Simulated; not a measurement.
## Strain response of MoC

Method: DFT PBEsol, scalar-relativistic, plane waves, PAW. (420 eV cutoff, 18×18×14 k-mesh, Gaussian smearing of 0.10 eV, no spin polarisation)

Starting point, cell and atoms relaxed:

```xyz
2
Lattice="2.8918 0.0000 0.0000 -1.4459 2.5044 0.0000 0.0000 0.0000 2.8050" Properties=species:S:1:pos:R:3 pbc="T T T"
Mo    0.0000    0.0000    0.0000
C     0.0000    1.6696    1.4025
```

Deformation: uniaxial strain along c, with the lengths of a and b and the atoms relaxed and the angles held, all within the symmetry that the strain leaves. Energies are extrapolated to zero smearing.

```csv
strain (%),ΔE (meV/atom),a (Å),b (Å),c (Å)
-4.5,57.8,2.921,2.921,2.679
-3.0,24.8,2.910,2.910,2.721
-1.5,6.0,2.901,2.901,2.763
+0.0,0.0,2.892,2.892,2.805
+1.5,5.6,2.883,2.883,2.847
+3.0,21.5,2.875,2.875,2.889
+4.5,47.1,2.867,2.867,2.931
```

What stiffness (1/V) d²E/dε² at zero strain does a cubic fit over all points give?

A cubic fit gives (1/V) d²E/dε² = 818 GPa at zero strain (Young's modulus along this axis, angles held).

How does the free axis a answer a small strain?

Between the innermost points its strain is -0.21 times the applied one.

Wall times with 2 atoms in the input, where recorded: PBEsol single point, 6.6 s; PBEsol cell relaxation (6 runs), 1.7 to 1.8 min each. They ran on one thread (processor not recorded). This isn't a like-for-like benchmark. The program was a development build.
